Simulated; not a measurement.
## SnO2: a jump of Mg

The calculation used DFT PBE, scalar-relativistic, plane waves, PAW. Settings: 420 eV cutoff, 3×3×3 k-mesh, Gaussian smearing of 0.02 eV, no spin polarisation.

Host crystal, relaxed:

```cif
data_structure
_symmetry_space_group_name_H-M 'P 1'
_symmetry_Int_Tables_number 1
_cell_length_a 4.8265
_cell_length_b 4.8284
_cell_length_c 3.2382
_cell_angle_alpha 90.000
_cell_angle_beta 90.000
_cell_angle_gamma 90.000
_cell_volume 75.46
loop_
_atom_site_label
_atom_site_type_symbol
_atom_site_fract_x
_atom_site_fract_y
_atom_site_fract_z
_atom_site_occupancy
Sn1 Sn 0.50000 0.50000 0.50000 1
Sn2 Sn 0.00000 0.00000 0.00000 1
O1 O 0.30650 0.30666 0.00000 1
O2 O 0.80650 0.19334 0.50000 1
O3 O 0.19350 0.80666 0.50000 1
O4 O 0.69350 0.69334 0.00000 1
```

In a supercell of 12 host sites with charge +2, interstitial Mg hops to an equivalent place, moving 3.21 Å between the relaxed ends. Climbing-image nudged elastic band at fixed cell with images 0 (start) to 6 (end), the path measured over all atoms, converged to 0.05 eV/Å; the order of the saddle wasn't checked, and the small cell leaves errors of about a tenth of an eV.

Supercell rows in host cell vectors: -1 0 1; 1 0 1; 0 1 -1. Mg was set at (0.000, 0.500, 0.250) of the host cell.

At the relaxed start Mg has 2 O at 1.97 Å, 2 O at 2.11 Å, 2 O at 2.12 Å, 2 Sn at 2.76 Å.

(1) What barrier does the band give, and what surrounds the atom at the top?

Answers

(1) 0.30 eV at image 4, where Mg has 4 O at 1.95 Å.

Cost: 1 run of about 14 core-minutes, on Arm Neoverse V1 (shared hosts).